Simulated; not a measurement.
# LaP: squeezing one contact

One table from this session's results is given with a row withheld; the runs are named, their logs left out.

Computed with an electronic-structure code (DFT PBE, with the methods named in each step, unless a step's input says otherwise).

## The system as given

The structure is cubic, space group Fm-3m (No. 225). Conventional cell: a = 6.025 Å, b = 6.025 Å, c = 6.025 Å, α = 90.00°, β = 90.00°, γ = 90.00°. La (site symmetry m-3m) is surrounded by 6 P at 3.01 Å. Around P (site symmetry m-3m) lie 6 La at 3.01 Å.

Coordinates:

```
La P
1.0
     0.00000    3.01250    3.01250
     3.01250    0.00000    3.01250
     3.01250    3.01250    0.00000
La P
1 1
Direct
  0.00000 0.00000 0.00000
  0.50000 0.50000 0.50000
```

Atoms are numbered in the order of the input: La1, P2.

Set-up of the first run:

The input, input.yaml:

```yaml
crystal:
  lattice:
    - [0.0, 3.0125, 3.0125]
    - [3.0125, 0.0, 3.0125]
    - [3.0125, 3.0125, 0.0]
  atoms:
    - { symbol: La, position: [0.0, 0.0, 0.0] }
    - { symbol: P, position: [0.5, 0.5, 0.5] }
kpoints:
  mp_grid: { grid: [9, 9, 9] }
scf:
  occupations: { method: fermi_dirac, width: 0.05 }
hamiltonian:
  xc: pbe
  pseudopotentials: { kind: all_electron, lapw: { basis_error: 0.001 } }
output:
  forces: true
  stress: true
  eigenvalues: true
  populations: true
```

The run is started by

```sh
$ dft run input.yaml --threads 1 --pin off --max-ram 2048MiB --backend cpu --events-out ev --progress --plain --runs-dir out
```

Among the steps run: The bond as given, LAPW; Shortest bond scaled by 1, crystal datasets; Shortest bond scaled by 1.1, LAPW; Shortest bond scaled by 0.94, LAPW; Shortest bond scaled by 0.82, LAPW; Shortest bond scaled by 0.64, LAPW; Shortest bond scaled by 0.64, crystal datasets.

One of the session's tables, all rows but one given; the rest of the session is left out.

```
             method  length (Å)  force along the bond (eV/Å)  pressure (GPa)  largest force (eV/Å)
               LAPW       1.928                       21.092           37.41                21.092
               LAPW       2.470                        3.787            7.68                 3.787
               LAPW       2.832                        0.608            1.57                 0.608
               LAPW       3.013                        0.000            1.04                 0.000
               LAPW       3.314                       -1.314            2.72                 1.314
                PAW       1.928                       21.267           37.67                21.267
                PAW       2.470                            ?               ?                     ?
                PAW       2.832                        0.608            1.55                 0.608
                PAW       3.013                        0.000            1.03                 0.000
                PAW       3.314                       -1.315            2.70                 1.315
PAW (source dft)       1.928                       21.190           37.55                21.190
   crystal datasets       1.928                       21.094           37.40                21.094
   crystal datasets       3.013                        0.000            1.05                 0.000
```

Q: Estimate the row for PAW, 2.470 from the others.

**Answer.** force along the bond (eV/Å): 3.793; pressure (GPa): 7.67; largest force (eV/Å): 3.793. In the column «force along the bond (eV/Å)» it lies between LAPW, 2.470 (3.787) and LAPW, 1.928 (21.092).

Caveats from the session: Warnings in the runs' records: crystal datasets made, gradients without spin orbit.

Timing: 13 timed runs behind this (inputs of 2 atoms) needed 2.5 s to 1.9 min of wall time each (median 8.9 s), on one thread of Arm Neoverse V1. The hosts were shared, and the program was a development build.
